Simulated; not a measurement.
A run of the program:

The input input.yaml:

```yaml
crystal:
  lattice:
    - [2.1573117016, 1.2455244917, 7.0447185]
    - [-2.1573117016, 1.2455244917, 7.0447185]
    - [0.0, -2.4910489833, 7.0447185]
  atoms:
    - { symbol: Pb, position: [0.0, 0.0, 0.0] }
    - { symbol: Sn, position: [0.5, 0.5, 0.5] }
    - { symbol: Se, position: [0.2474402, 0.2474402, 0.2474402] }
    - { symbol: Se, position: [0.7525598, 0.7525598, 0.7525598] }
hamiltonian:
  xc: r2scan
  pseudopotentials: { kind: paw }
  dispersion: rvv10
kpoints:
  mp_grid: { grid: [7, 7, 7] }
scf:
  occupations: { method: fermi_dirac, width: 0.05 }
output:
  forces: true
  stress: true
  eigenvalues: true
  write_density: true
  write_potential: true
  elf: true
  volumetric_format: npy
relax:
  f_tol: 0.01
  max_steps: 40
  cell: { stress_tol: 0.05 }
```

Potentials or basis: built-in PAW.

Launch:

```bash
$ dft run input.yaml --threads 2 --pin off --max-ram 5632MiB --backend cpu --events-out ev --progress --plain --runs-dir out
```

Hardware: 2 threads of Arm Neoverse V2, with other jobs on the host.

**Question.** Estimate the wall time of this run.

**Answer.** Run time: 81 s on 2 threads of Arm Neoverse V2 (shared host), peak memory 0.92 GiB. Counts: scf iterations 28, plane waves 2815, k points 44, bands 36, ion steps 4.
